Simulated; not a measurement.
**HfO2 with Fe replacing Hf — gradients and hyperfine constants around a point defect**

Defect: Fe replacing Hf, cell charge -1, 24 atoms; a supercell of HfO2 (fluorite type, Fm-3m) built from a structure deposited in the COD, with all atoms left at the host's positions.

Space group Fm-3m (No. 225); a = 10.2300 Å.

```csv
site,Wyckoff,site symmetry,x,y,z
Fe,4a,m-3m,0.0000,0.0000,0.0000
Hf2,24d,m.mm,0.2500,0.2500,0.0000
Hf8,4b,m-3m,0.5000,0.5000,0.5000
O9,32f,.3m,0.1250,0.1250,0.1250
O12,32f,.3m,0.6250,0.3750,0.3750
```

One atom of each set is listed; the run and its k-mesh use a cell of 24 atoms with edges of 7.23, 7.23, 7.23 Å.

All values are calculated (DFT, PBE, plane waves and PAW, scalar-relativistic, collinear spin, 420 eV cutoff, Γ-centred 3×3×3 k-points, Fermi–Dirac smearing 0.01 eV, cell charge -1), not measured. Start moments as typed (μB): 5 on each Fe, none on the rest. The program fits them to the shells of the files, so those used differ somewhat.

C_Q = eQV_zz/h, which is 24.18 MHz for Q = 1 b and V_zz = 10²¹ V/m²; η = (V_xx − V_yy)/V_zz.

Moments used: Q(17O) = -25.58 mb; Q(177Hf) = 3365 mb. A dash for C_Q marks nuclei without such a moment.

A_iso = (2μ₀/3) g_e μB g_N μN ρ_s(0)/(2S h), the Fermi-contact part, from the all-electron spin density at the nucleus; none is given for heavy atoms that carry spin.

Question: List the sites by distance from the defect with their parameters.

Answer: The cell carries 5 unpaired electrons (S = 5/2).

```tsv
site	atoms alike	distance (Å)	V_zz (10²¹ V/m²)	η	C_Q (MHz)	m (μB)	A_iso (MHz)
Fe	1	0.00	0.00	–	–	3.90	-18.0 (57Fe)
O9	8	2.21	1.41	0.00	-0.871	0.09	-8.0 (17O)
Hf2	6	3.62	-4.17	0.83	-339	0.00	0.3 (177Hf)
O12	8	4.24	0.20	0.00	-0.121	0.01	-0.6 (17O)
Hf8	1	5.12	0.00	–	0	0.00	-1.4 (177Hf)
```

In the pure host every site is cubic and has no gradient, so all of these come from the defect and its images.

The impurity has 8 O at 2.21 Å. Its isomer shift, from the density at the nucleus and a line fitted to measured compounds (rms miss 0.11 mm/s), is 0.85 mm/s against α-Fe, with ΔE_Q = 0.00 mm/s.

The defect repeats with the cell of 24 atoms, so it feels its images. Hf2, O12 and Hf8 lie about as near to a second image as to the first, so V_zz and η there (zeros too) aren't those beside a lone defect. This high-symmetry form of HfO2 is unstable when cold, to shifts of the oxygen columns, towards the tetragonal form. The symmetry of the cell holds that distortion back, wholly or in part, and it would change the field gradients, the more the larger the distortion. A uniform background compensates the cell's charge. Without spin–orbit coupling the gradients at and beside Hf can be off by some per cent, at some sites by more. With a gap of 0.9 eV on this mesh, small gradients can still move by 0.1 × 10²¹ V/m² or more as the k-mesh gets denser. The cell keeps the host's lattice, and with the defect in it the PBE pressure is -6 GPa (in a charged cell this depends on the convention for the mean potential). The neighbours have not yet relaxed around the defect (largest force 0.40 eV/Å), and relaxing can change the values around it severalfold. Semilocal functionals spread defect spins too far and underestimate core polarisation. Measured constants also hold orbital terms, which on transition-metal ions can be as large as the contact part and opposite in sign.

Cost: the run behind this (24 atoms in its input) took 77 s on one thread of Arm Neoverse V1, with a peak memory of 0.97 GiB. Launch command: `dft run input.yaml --threads 1 --pin off --max-ram 3072MiB --backend cpu --events-out ev --progress --plain --runs-dir out`. The machine was shared with other jobs. The program was a development build.
